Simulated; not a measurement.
Ti:

```xyz
1
Lattice="0.0000 2.0300 2.0300 2.0300 0.0000 2.0300 2.0300 2.0300 0.0000" Properties=species:S:1:pos:R:3 pbc="T T T"
Ti    0.0000    0.0000    0.0000
```

This isn't the form of Ti at room conditions, which is hcp.

```yaml
Program: an electronic-structure code
Task: relaxation of cell and atoms
Functional: r2SCAN
Potentials_or_basis: all-electron LAPW, scalar-relativistic
Basis_error_allowed: 0.001 eV/atom
k_mesh: 11 × 11 × 11
Occupations: fermi-dirac, width 0.05 eV
Spin: no spin polarisation
```

At the start: volume 16.73 Å³/atom.

**Question.** How do energy, volume and symmetry change on relaxing?

**Answer.** Over 5 steps the energy falls by 8.1 meV/atom and the volume is 17.35 Å³/atom (+3.7 %); space group Fm-3m (No. 225, to 0.05 Å).

The path:
| step | energy change (eV) | largest force (eV/Å) | volume (Å³) |
| --- | --- | --- | --- |
| 1 | 0.0000 | 0.0000 | 16.73 |
| 2 | -0.0034 | 0.0000 | 17.85 |
| 3 | -0.0081 | 0.0000 | 17.37 |
| 4 | -0.0081 | 0.0000 | 17.35 |
| 5 | -0.0081 | 0.0000 | 17.35 |

Final structure:
```cif
data_structure
_symmetry_space_group_name_H-M 'P 1'
_symmetry_Int_Tables_number 1
_cell_length_a 2.9060
_cell_length_b 2.9060
_cell_length_c 2.9060
_cell_angle_alpha 60.000
_cell_angle_beta 60.000
_cell_angle_gamma 60.000
_cell_volume 17.35
loop_
_atom_site_label
_atom_site_type_symbol
_atom_site_fract_x
_atom_site_fract_y
_atom_site_fract_z
_atom_site_occupancy
Ti1 Ti 0.00000 0.00000 0.00000 1
```

Timing: the r2SCAN cell relaxation behind this took 15 s on one thread of Arm Neoverse V1, with a peak memory of 0.26 GiB. Command: `dft run input.yaml --threads 1 --pin off --max-ram 3072MiB --backend cpu --events-out ev --progress --plain --runs-dir out`. The host was shared with other jobs. The program was a development build.
